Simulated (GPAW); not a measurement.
Runs of GPAW 26.7.0 on C. It takes space group P6_3/mmc (No. 194, hexagonal). Conventional cell: a = 2.522 Å, b = 2.522 Å, c = 8.237 Å, α = 90.00°, β = 90.00°, γ = 120.00°. C (site symmetry 3m) is surrounded by 4 C at 1.54 Å. C (site symmetry 3m) is surrounded by 4 C at 1.54 Å. This is a hexagonal form of diamond, not graphite.

| task | level | potentials or basis | cell | band path | band points | older calculator (legacy_gpaw) | optimizer | fmax | gap on the mesh (eV) | pressure (GPa) | relaxed volume (Å³/atom) | largest force (eV/Å) |
| --- | --- | --- | --- | --- | --- | --- | --- | --- | --- | --- | --- | --- |
| band structure | rSCAN | GPAW PAW data sets (gpaw-data 1.2.1), pw | as given | GMKGALHA,LM,KH | 60 | - | - | - | (c) | -4.6 | - | 0.36 |
| band structure | optB88-vdW | GPAW PAW data sets (gpaw-data 1.2.1), pw | as given | GMKGALHA,LM,KH | 60 | yes | - | - | 4.62 | - | - | 0.34 |
| relaxation of cell and atoms | SCAN+D4 | GPAW PAW data sets (gpaw-data 1.2.1), pw | relaxed | - | - | - | FIRE | 0.02 eV/Å | 4.99 | -0.2 | 5.58 | 0.01 |
| band structure | WC | PAW data sets generated in the run's folder for this functional, pw | as given | GMKGALHA,LM,KH | 80 | - | - | - | (b) | -4.6 | - | (a) |
| relaxation of cell and atoms | revPBE+D4 | the program's PAW data sets (release 1.2.1) made for this functional, pw | relaxed | - | - | - | BFGS | 0.02 eV/Å | 4.58 | 0.2 | 5.59 | 0.01 |

Alike in all rows: no spin polarisation; k mesh 7 × 7 × 2; cutoff (eV) 800; smearing fermi-dirac 0.05 eV.

**Question.** Estimate the missing entries.

**Answer.** (a) 0.33; (b) 4.32; (c) 4.67.

Caveats: the PAW data sets were made with another functional, which shifts forces and pressure a little (some runs); the real-space grid changes only in steps as the cell moves (some runs); an odd mesh through Γ misses points on the zone boundary, where band edges often lie (some runs).

Runs at the PBE level aren't shown here.

Wall-clock times with 8 atoms in the input: optB88-vdW band structure, 43 s; WC band structure, 64 s; revPBE+D4 cell relaxation, 2 min; rSCAN band structure, 2.3 min; SCAN+D4 cell relaxation, 19 min. They ran on one thread of AMD EPYC 9R14 (Zen 4) or Intel Xeon 6975P-C (Granite Rapids). Each time covers all that its run computed. The hosts were shared, so the times are rough.
